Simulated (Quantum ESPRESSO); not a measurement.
Runs of Quantum ESPRESSO 7.5 on SiC (Moissanite 3C). The structure is cubic, space group F-43m (No. 216). The conventional cell has a = 4.358 Å, b = 4.358 Å, c = 4.358 Å, α = 90.00°, β = 90.00°, γ = 90.00°. Around Si (site symmetry -43m) lie 4 C at 1.89 Å. Around C (site symmetry -43m) lie 4 Si at 1.89 Å. 

```csv
level,potentials or basis,k mesh,cutoff (eV),symmetry,SCF threshold,dispersion computed by,V0 of scaled cells (Å³/atom),B0 (GPa)
r2SCAN,SG15 PBE 1.2,8 × 8 × 8,1197,off,1e-08 Ry,-,10.40,219
PBEsol+D4,PseudoDojo 0.4.1 SR PBEsol standard,10 × 10 × 10,1116,-,4e-10 Ry,dftd4 4.3.1 through ASE,(a),225
RPBE+D4,PseudoDojo 0.4.1 SR PBE standard,10 × 10 × 10,1116,-,4e-10 Ry,dftd4 4.3.1 through ASE,10.06,227
BP86+D4,PseudoDojo 0.4.1 SR PBE standard,10 × 10 × 10,1116,-,4e-10 Ry,dftd4 4.3.1 through ASE,(b),219
```

Alike in all rows: task equation of state; no spin polarisation; cell as given; smearing fermi-dirac 0.05 eV.

**Question.** Fill in the values left out.

**Answer.** (a) 10.23; (b) 10.24.

Caveats: the potentials were made for another functional, which shifts forces and pressure (some runs).

Runs at the PBE level aren't shown here.

Wall times with 2 atoms in the input: BP86+D4 equation of state, 77 s on one thread; PBEsol+D4 equation of state, 80 s on one thread; RPBE+D4 equation of state, 86 s on one thread; r2SCAN equation of state, 12 min on 2 MPI ranks. They ran on Arm Neoverse V2. Each time covers all that its run computed. The hosts were shared with other jobs, which can slow a run.
